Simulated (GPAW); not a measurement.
Runs of GPAW 26.7.0 on TiRh. The cell holds a slab with vacuum, 8 atoms: a = 2.988 Å, b = 2.988 Å, c = 26.725 Å, α = 90.00°, β = 90.00°, γ = 90.00°. 

```tsv
task	level	potentials or basis	cell	series job	gap on the mesh (eV)	largest force (eV/Å)	work function (eV)
single point	vdW-DF-cx	GPAW PAW data sets (gpaw-data 1.2.1), pw	the (0 0 1) slab of TiRh, cut from the database cell, not relaxed	-	none	1.58	(a)
single point	BEEF-vdW	GPAW PAW data sets (gpaw-data 1.2.1), pw	the (0 0 1) slab of TiRh, cut from the database cell, not relaxed	-	none	(b)	4.76
single point	revPBE	the program's PAW data sets (release 1.2.1) made for this functional, pw	the (0 0 1) slab of TiRh, cut from the database cell, not relaxed	-	none	1.63	4.40
single point	PBEsol	PAW data sets generated in the run's folder for this functional, pw	the (0 0 1) slab of TiRh, cut from the database cell, not relaxed	-	none	(c)	4.67
```

Alike in all rows: no spin polarisation; k mesh 9 × 9 × 1; cutoff (eV) 450; smearing fermi-dirac 0.05 eV.

Q: Estimate the missing entries.

A: (a) 4.71; (b) 1.51; (c) 1.71.

Caveats: the PAW data sets were made with another functional, which shifts forces and pressure a little (some runs).

A k mesh can miss the band edges, and the runs leave out spin-orbit coupling on Rh.

A gap of «none» marks a metal or a gap under the smearing width.

Wall-clock times with 8 atoms in the input: PBEsol single point, 7.5 min; BEEF-vdW single point, 8.2 min; vdW-DF-cx single point, 8.8 min; revPBE single point, 12 min. They ran on one thread of Arm Neoverse V1. The times give a sense of scale, and aren't a controlled comparison. The hosts were shared with other jobs, which can slow a run.
